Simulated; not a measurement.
# SnSb: what changed settings do, part 2 of 2

Aim: change settings of a sound input for SnSb at random, sound and unsound, see how each run ends, and step back from each failure until it runs.

DFT PBE, scalar-relativistic, plane waves, PAW for the reference; the trials change it, as their inputs show. The steps go on from the part before.

These settings were drawn at random to show what each does; none of the numbers is a converged property of the crystal.

The input of step 2, to which the differences refer:

```yaml
crystal:
  lattice:
    - [2.153413929, 1.2432741116, 3.5737475825]
    - [-2.153413929, 1.2432741116, 3.5737475825]
    - [0.0, -2.4865482231, 3.5737475825]
  atoms:
    - { symbol: Sn, position: [0.0, 0.0, 0.0] }
    - { symbol: Sb, position: [0.5, 0.5, 0.5] }
basis:
  ecutwfc: 420
kpoints:
  mp_grid: { grid: [6, 6, 6] }
hamiltonian:
  xc: pbe
scf:
  occupations: { method: gaussian, width: 0.1 }
output:
  forces: true
  stress: true
  eigenvalues: true
```

### 6 Trial 3, with the functional set back

input.yaml reads:

```yaml
crystal:
  lattice:
    - [2.153413929, 1.2432741116, 3.5737475825]
    - [-2.153413929, 1.2432741116, 3.5737475825]
    - [0.0, -2.4865482231, 3.5737475825]
  atoms:
    - { symbol: Sn, position: [0.0, 0.0, 0.0] }
    - { symbol: Sb, position: [0.5, 0.5, 0.5] }
basis:
  ecutwfc: 420
kpoints:
  mp_grid: { grid: [6, 6, 6] }
hamiltonian:
  xc: pbe
scf:
  occupations: { method: gaussian, width: 0.1 }
  convergence: { dr2_threshold: "1e-5 eV" }
  max_iter: 61
output:
  forces: true
  stress: true
  eigenvalues: true
```

Launch:

```console
> dft run input.yaml --threads 1 --pin off --max-ram 1331MiB --backend cpu --events-out ev --progress --plain --runs-dir out
```

The program printed:

```text
Warning: scf.convergence.dr2_threshold = 1e-5 eV is looser than this run's default, which is 1e-7 eV or tighter. The error in the forces grows as the threshold's square root, so leave the key out unless less accurate forces are enough
Warning: output.stress: scf.convergence.dr2_threshold = 1e-5 eV is looser than the 2e-10 eV advised for a printed stress (1e-10 eV for each atom of the cell: 2). What an SCF threshold leaves in a stress goes as its square root, and in the free energy as the threshold itself, and one threshold admits the most on a small cell: of the crystals measured, under no hybrid functional and no lock of the moments, on runs that ended without the residual-converged pass, on stresses that held no estimate of that error, the worst erred by over 100 MPa in a component at 1e-7 eV an atom and by under 5 at 1e-10. Set scf.convergence.dr2_threshold to 2e-10 eV or tighter. The threshold is an SCF's pass mark: one that does not reach it within its budget of iterations ends unconverged, or closes short of it on a stop that the run arms, and scf.convergence.dr2_threshold's page says what that costs each kind of run
Warning: RAYON_NUM_THREADS=1 ignored (pool sized by the plan → 1); use --threads N
Engine: dft, aarch64-unknown-linux-gnu
Pseudopotentials: kind: paw
Pseudopotential: Sn, paw, valence charge 14, recommended cutoff 420 eV (normal), Sn.paw
Pseudopotential: Sb, paw, valence charge 15, recommended cutoff 420 eV (normal), Sb.paw
Functional definition: PBE
  parameter kappa = 0.804
  parameter beta = 0.06672455060314922
  exchange = pbe_x(kappa = kappa, mu = beta*pi^2/3)
  correlation = pbe_c(beta = beta)
Crystal: 2 atoms, lattice volume = 57.408 Å³
Basis set: ecut = 420 eV, 1115 PW (Γ), exchange–correlation on 60×60×60 points (8 copies of the dense FFT grid, shifted against one another)
Bands: 19, of which v1, the nominal top of the filled ones, is band 15 counted from 1 (14 counted from 0)
Symmetry: 12 space group operations
Space group: R-3m (ITA 166), of the structure as read, at distance tolerance 3.9e-5 Å
k-points: 32 of 216
Non-local potential: Sn, projectors of the file, l = 0: 2, l = 1: 2, l = 2: 2, l = 3: 2
Non-local potential: Sb, projectors of the file, l = 0: 2, l = 1: 2, l = 2: 2, l = 3: 2
PAW form: soft (Blöchl's): semilocal exchange-correlation on the pseudo side does not see the compensation charge
PAW one-centre angular grid: Sn, 590 points (default); XC on 64 Gauss nodes
PAW one-centre angular grid: Sb, 590 points (default); XC on 64 Gauss nodes
Initial density: superposition of atomic densities (neutral atoms: chi_scale 0, normalization atom), corrected by the library's trained network
Initial wavefunctions: pseudopotential atomic-orbital guess
Functional: x = pbe(κ = 0.804, μ = 0.2195149727645171), c = pbe(β = 0.06672455060314922)
SCF iter   1: F=—  HF=-12508.687920 eV  |F-HF|=—  |Δ(HF+E_count)|=         —  Δρ=1.17e-3  dr2=9.56e-4  ethr=1.77e-3  ⟨swp⟩=6.3  Hψ=3111  notcnv=0
preconditioner: auto → Kerker (q_TF=auto, 2.435 Å⁻¹)  [metal: Δε(μ)=0.056 eV  Ē_g=17.637 eV  σ=0.100 eV  W_gap=0.30  n_scr=14 (ndim 8)  ℏωp=21.4 eV  f_vac=0.000  D(μ)=1.30/eV (n_scr^D=8)]
SCF iter   2: F=—  HF=-12508.686676 eV  |F-HF|=—  |Δ(HF+E_count)|=   1.24e-3  Δρ=7.13e-4  dr2=5.43e-4  ethr=3.30e-6  ⟨swp⟩=2.2  Hψ=1309  notcnv=0
SCF iter   3: F=—  HF=-12508.686574 eV  |F-HF|=—  |Δ(HF+E_count)|=   1.02e-4  Δρ=3.19e-4  dr2=7.50e-5  ethr=1.87e-6  ⟨swp⟩=2.9  Hψ=1050  notcnv=0
iter 4 did not close the SCF: its close was put off for the readings that it lacked (scf_convergence_deferred on its scf_iter line)
SCF iter   4: F=-12508.686556 eV  HF=-12508.686565 eV  |F-HF|=8.96e-6  |Δ(HF+E_count)|=   9.28e-6  Δρ=1.59e-4  dr2=8.96e-6  ethr=2.59e-7  ⟨swp⟩=2.0  Hψ=735  notcnv=0
iter 5 did not close the SCF: its close was put off for the readings that it lacked (scf_convergence_deferred on its scf_iter line)
SCF iter   5: F=-12508.686560 eV  HF=-12508.686560 eV  |F-HF|=1.42e-7  |Δ(HF+E_count)|=   4.81e-6  Δρ=3.28e-5  dr2=6.91e-7  ethr=3.09e-8  ⟨swp⟩=2.0  Hψ=1061  notcnv=0
SCF iter   6: F=-12508.686560 eV  HF=-12508.686560 eV  |F-HF|=5.29e-8  |Δ(HF+E_count)|=   2.67e-7  Δρ=1.45e-5  dr2=9.66e-8  ethr=2.38e-9  ⟨swp⟩=3.3  Hψ=2255  notcnv=0
SCF 1 converged in 6 iterations: F = -12508.686560 eV  dr2 = 9.66e-8
SCF converged after 6 iterations
Free energy (F): -12508.686560 eV
Harris-Foulkes:  -12508.686560 eV  (|F-HF|=5.29e-8)
Internal energy: -12508.680036 eV  (E = F + TS)
E sigma→0 (E₀):  -12508.683298 eV
Entropy (-TS):   -0.006524 eV (-3.262 meV/atom)
Fermi energy:    9.969494 eV
--- Per-component energies (eV) ---
  E_band       = -252.169682
  E_kinetic    = 393.670357
  E_local      = -2450.377761  (includes V_loc(G=0)·N_el)
  E_nonlocal   = 330.227255
  E_hartree    = 1258.523586
  E_xc         = -521.063068
  E_vxc        = -192.405012  (∫ρ·V_xc dr)
  E_paw        = -8712.032835  (= ΣΔE_a)
  E_vpaw       = -850.350739  (= ΣTr[D̂ρ^β])
  E_aug_tail   = -0.000002  (compensation charges beyond the density's cutoff)
  E_ewald      = -2807.627569
  E_smearing   = -0.006524  (= −TS)
  E_closure    = -0.000000  (closes the sum)
  Σ components = -12508.686560   (vs F -12508.686560, Δ=0.00e0)
--- Forces (eV/Å), atoms counted from 1 ---
  atom   1  Sn    -0.00000000     0.00000000     0.00000000
  atom   2  Sb    -0.00000000     0.00000000    -0.00000000
  max |Σ_I F_I| component: 3.16e-29 eV/Å
--- Stress (GPa, compression-positive) ---
        1.825213      -0.000000       0.000000
        0.000000       1.825213      -0.000000
       -0.000000      -0.000000       1.322099
  P = ⅓ Tr σ = 1.6575 GPa (16.575 kbar)
--- Band table (eV; the first three rows and the last of 32) ---
  k-point 0: bands = ["-18.7070", "-18.7070", "-18.6956", "-18.6956", "-18.6954", "-11.2964", "-11.2964", "-11.2868", "-11.2868", "-11.2863", "-1.6248", "7.7395", "9.1988", "9.3937", "9.3937", "14.6879", "14.6879", "14.7505", "15.4141"]
  k-point 1: bands = ["-18.7064", "-18.7063", "-18.6952", "-18.6947", "-18.6945", "-11.2997", "-11.2992", "-11.2866", "-11.2850", "-11.2843", "-1.3102", "5.9587", "9.2775", "9.4315", "10.4478", "13.4586", "13.4652", "13.7354", "15.5058"]
  k-point 2: bands = ["-18.7054", "-18.7051", "-18.6944", "-18.6928", "-18.6926", "-11.3068", "-11.3057", "-11.2862", "-11.2804", "-11.2799", "-0.3997", "3.5942", "9.5351", "9.6464", "11.0440", "11.8259", "11.8663", "12.4366", "17.0182"]
  k-point 31: bands = ["-18.7048", "-18.7048", "-18.6936", "-18.6921", "-18.6921", "-11.3099", "-11.3099", "-11.2851", "-11.2787", "-11.2787", "0.5307", "2.0049", "10.0100", "10.0100", "11.1247", "11.1247", "11.5044", "11.8686", "19.4565"]
```

Run time: 3.9 s. Hardware: 1 thread of Arm Neoverse N1, shared host; peak memory 0.33 GiB.

The run converges in 6 SCF iterations on 32 irreducible k-points: the reference's energy to 0.01 meV per atom, pressure 1.66 GPa, no gap on the mesh. It warns that the SCF threshold is loose for the forces; that the typed SCF threshold is loose for the stress.

### 7 Trial 4

Changes to input.yaml since step 2:

```diff
@@ -9,9 +9,11 @@
 basis:
-  ecutwfc: 420
+  ecutwfc: 250
 kpoints:
-  mp_grid: { grid: [6, 6, 6] }
+  mp_grid: { grid: [2, 2, 5], shift: [0.5, 0.5, 0.5] }
 hamiltonian:
   xc: pbe
+  functional: pbe
 scf:
   occupations: { method: gaussian, width: 0.1 }
+  max_iter: 100
 output:
```

Launch:

```console
> dft run input.yaml --threads 1 --pin off --max-ram 1331MiB --backend cpu --events-out ev --progress --plain --runs-dir out
```

The program printed:

```text
Error: YAML parse error: error: line 15 column 3: unknown field `functional`, expected one of xc, dispersion, noncollinear_xc, pseudopotentials, hubbard, deformation_potential_offset, integrals
  --> <input>:15:3
   |
13 | hamiltonian:
14 |   xc: pbe
15 |   functional: pbe
   |   ^ unknown field `functional`, expected one of xc, dispersion, noncollinear_xc, pseudopotentials, hubbard, deformation_potential_offset, integrals
16 | scf:
17 |   occupations: { method: gaussian, width: 0.1 }
   |
```

Run time: 0.02 s. Hardware: 1 thread of Arm Neoverse N1, shared host; peak memory 0.05 GiB.

The program refuses the input.

### 8 Trial 4, without the unknown key

Changes to input.yaml since step 7:

```diff
@@ -14,3 +14,2 @@
   xc: pbe
-  functional: pbe
 scf:
```

Launch:

```console
> dft run input.yaml --threads 1 --pin off --max-ram 1331MiB --backend cpu --events-out ev --progress --plain --runs-dir out
```

The program printed:

```text
Warning: basis.ecutwfc = 250 eV is below the records' recommended 420 eV, and the density's cutoff is lower with it unless basis.ecutrho_ratio is high enough to keep the records' density cutoff: compare with a run at a higher cutoff
Warning: crystal.symmetry: narrowed to the stabiliser of the k-point mesh — unitary ops 12 → 4; excluded 8 operations that carry a point of the 2×2×5 mesh (shift [0.5, 0.5, 0.5]) off the mesh (the run samples exactly the mesh kpoints.mp_grid names, as under crystal.symmetry.detect: false, and its converged state has the mesh's symmetry, not the crystal's; ε∞, the Born charges and the force constants of a linear response (`dielectric:` by the response, `phonons.method: dfpt`) are averaged over those of the crystal's operations that the state keeps within a tolerance, where `mesh_tensors`, `unaveraged_element` or `gamma_mean_max_change_ev_ang2` stands beside them; a row that `dielectric.field_direction` solves alone is averaged likewise, with nothing beside; a Γ-centred mesh of equal divisions is mapped onto itself by every operation and keeps the whole group, as does a half-shifted one under kpoints.further_shifts: images)
Warning: RAYON_NUM_THREADS=1 ignored (pool sized by the plan → 1); use --threads N
Engine: dft, aarch64-unknown-linux-gnu
Pseudopotentials: kind: paw
Pseudopotential: Sn, paw, valence charge 14, recommended cutoff 420 eV (normal), Sn.paw
Pseudopotential: Sb, paw, valence charge 15, recommended cutoff 420 eV (normal), Sb.paw
Functional definition: PBE
  parameter kappa = 0.804
  parameter beta = 0.06672455060314922
  exchange = pbe_x(kappa = kappa, mu = beta*pi^2/3)
  correlation = pbe_c(beta = beta)
Crystal: 2 atoms, lattice volume = 57.408 Å³
Basis set: ecut = 250 eV, 531 PW (Γ), exchange–correlation on 48×48×48 points (8 copies of the dense FFT grid, shifted against one another)
Bands: 19, of which v1, the nominal top of the filled ones, is band 15 counted from 1 (14 counted from 0)
Symmetry: 4 space group operations
k-points: 8 of 20
Non-local potential: Sn, projectors of the file, l = 0: 2, l = 1: 2, l = 2: 2, l = 3: 2
Non-local potential: Sb, projectors of the file, l = 0: 2, l = 1: 2, l = 2: 2, l = 3: 2
PAW form: soft (Blöchl's): semilocal exchange-correlation on the pseudo side does not see the compensation charge
PAW one-centre angular grid: Sn, 590 points (default); XC on 64 Gauss nodes
PAW one-centre angular grid: Sb, 590 points (default); XC on 64 Gauss nodes
Initial density: superposition of atomic densities (neutral atoms: chi_scale 0, normalization atom), corrected by the library's trained network
Initial wavefunctions: pseudopotential atomic-orbital guess
Functional: x = pbe(κ = 0.804, μ = 0.2195149727645171), c = pbe(β = 0.06672455060314922)
SCF iter   1: F=—  HF=-12507.292121 eV  |F-HF|=—  |Δ(HF+E_count)|=         —  Δρ=1.40e-2  dr2=5.74e-2  ethr=1.77e-3  ⟨swp⟩=5.8  Hψ=697  notcnv=0
preconditioner: auto → Kerker (q_TF=auto, 2.435 Å⁻¹)  [metal: Δε(μ)=0.052 eV  Ē_g=8.928 eV  σ=0.100 eV  W_gap=0.29  n_scr=14 (ndim 8)  ℏωp=14.7 eV  f_vac=0.000  D(μ)=2.11/eV (n_scr^D=14)]
SCF iter   2: F=—  HF=-12507.261118 eV  |F-HF|=—  |Δ(HF+E_count)|=   3.10e-2  Δρ=6.04e-3  dr2=1.29e-2  ethr=1.98e-4  ⟨swp⟩=2.0  Hψ=364  notcnv=0  defer=1
SCF iter   3: F=—  HF=-12507.258917 eV  |F-HF|=—  |Δ(HF+E_count)|=   2.20e-3  Δρ=1.60e-3  dr2=1.86e-3  ethr=4.44e-5  ⟨swp⟩=2.1  Hψ=246  notcnv=0  defer=1
SCF iter   4: F=—  HF=-12507.259070 eV  |F-HF|=—  |Δ(HF+E_count)|=   1.53e-4  Δρ=3.56e-4  dr2=8.32e-5  ethr=6.42e-6  ⟨swp⟩=2.0  Hψ=184  notcnv=0  defer=1
SCF iter   5: F=—  HF=-12507.259108 eV  |F-HF|=—  |Δ(HF+E_count)|=   3.80e-5  Δρ=7.52e-5  dr2=4.10e-6  ethr=2.87e-7  ⟨swp⟩=2.0  Hψ=187  notcnv=0  defer=1
SCF iter   6: F=—  HF=-12507.259110 eV  |F-HF|=—  |Δ(HF+E_count)|=   1.81e-6  Δρ=1.59e-5  dr2=1.88e-7  ethr=1.41e-8  ⟨swp⟩=2.1  Hψ=192  notcnv=0  defer=1
SCF iter   7: F=-12507.259110 eV  HF=-12507.259110 eV  |F-HF|=1.40e-8  |Δ(HF+E_count)|=   1.99e-7  Δρ=4.95e-6  dr2=1.99e-8  ethr=3.45e-10  ⟨swp⟩=5.9  Hψ=647  notcnv=0
SCF 1 converged in 7 iterations: F = -12507.259110 eV  dr2 = 1.99e-8
SCF converged after 7 iterations
Free energy (F): -12507.259110 eV
Harris-Foulkes:  -12507.259110 eV  (|F-HF|=1.40e-8)
Internal energy: -12507.248897 eV  (E = F + TS)
E sigma→0 (E₀):  -12507.254003 eV
Entropy (-TS):   -0.010213 eV (-5.106 meV/atom)
Fermi energy:    10.351081 eV
--- Per-component energies (eV) ---
  E_band       = -258.188626
  E_kinetic    = 403.505261
  E_local      = -2446.239112  (includes V_loc(G=0)·N_el)
  E_nonlocal   = 322.152003
  E_hartree    = 1253.102475
  E_xc         = -522.716820
  E_vxc        = -194.321601  (∫ρ·V_xc dr)
  E_paw        = -8709.425122  (= ΣΔE_a)
  E_vpaw       = -849.491847  (= ΣTr[D̂ρ^β])
  E_aug_tail   = -0.000013  (compensation charges beyond the density's cutoff)
  E_ewald      = -2807.627569
  E_smearing   = -0.010213  (= −TS)
  E_closure    = -0.000000  (closes the sum)
  Σ components = -12507.259110   (vs F -12507.259110, Δ=0.00e0)
--- Forces (eV/Å), atoms counted from 1 ---
  atom   1  Sn     0.00000000     0.00000000     0.00000000
  atom   2  Sb     0.00000000     0.00000000    -0.00000000
  max |Σ_I F_I| component: 2.52e-29 eV/Å
--- Stress (GPa, compression-positive) ---
       11.267252       0.000000      -0.000000
        0.000000      -1.498734      -2.201945
       -0.000000      -2.201945      -6.236623
  P = ⅓ Tr σ = 1.1773 GPa (11.773 kbar)
--- Band table (eV; the first three rows and the last of 8) ---
  k-point 0: bands = ["-19.1240", "-19.1092", "-19.0719", "-19.0602", "-19.0476", "-11.5163", "-11.5112", "-11.5080", "-11.4873", "-11.4753", "-0.9973", "5.2570", "8.5838", "8.6606", "10.3827", "12.8018", "14.2114", "14.7249", "14.9236"]
  k-point 1: bands = ["-19.1142", "-19.0809", "-19.0690", "-19.0517", "-19.0486", "-11.5173", "-11.5066", "-11.4977", "-11.4775", "-11.4768", "-0.8598", "4.3742", "9.0456", "9.9181", "11.1808", "12.0886", "12.3666", "13.7394", "16.0202"]
  k-point 2: bands = ["-19.0909", "-19.0883", "-19.0851", "-19.0555", "-19.0436", "-11.5213", "-11.5074", "-11.4875", "-11.4838", "-11.4781", "0.1042", "3.3313", "6.7503", "9.5224", "10.3195", "12.0734", "13.1194", "15.9869", "16.9679"]
  k-point 7: bands = ["-19.1070", "-19.1017", "-19.0751", "-19.0557", "-19.0323", "-11.5252", "-11.5052", "-11.4865", "-11.4865", "-11.4770", "1.2536", "3.1424", "5.8374", "5.8763", "11.1165", "11.9168", "15.8109", "15.8136", "18.0332"]
```

It took 1.1 s on 1 thread of Arm Neoverse N1, shared host; peak memory 0.26 GiB.

The run converges in 7 SCF iterations on 8 irreducible k-points: energy 715 meV per atom above the reference, pressure 1.18 GPa, no gap on the mesh. It warns that the cutoff lies under the recommended one; that the mesh lowers the symmetry.

### 9 Summary of the trials

What follows sums up all 2 parts.

```
trial                                                                keys drawn  first outcome        set back  last run, energy against the reference (per atom)  its CPU time
    1  the structure, the SCF limits, the k-points, the spin settings, the task      converged            none                                                n/a          33 s
    2                                   the wavefunction cutoff, the functional      converged            none                                                n/a         3.7 s
    3                              the SCF limits, the k-points, the functional        refused  the functional                                           0.00 meV         3.8 s
    4     the wavefunction cutoff, the SCF limits, the k-points, an unknown key        refused  an unknown key                                            715 meV         1.1 s
```

Of the 4 drawn inputs in this table 2 converged at once. Energies (at zero smearing) are compared only where functional, U, dispersion, potentials, charge, fields and number of atoms are the reference's. Settings here are deliberately varied, not converged.
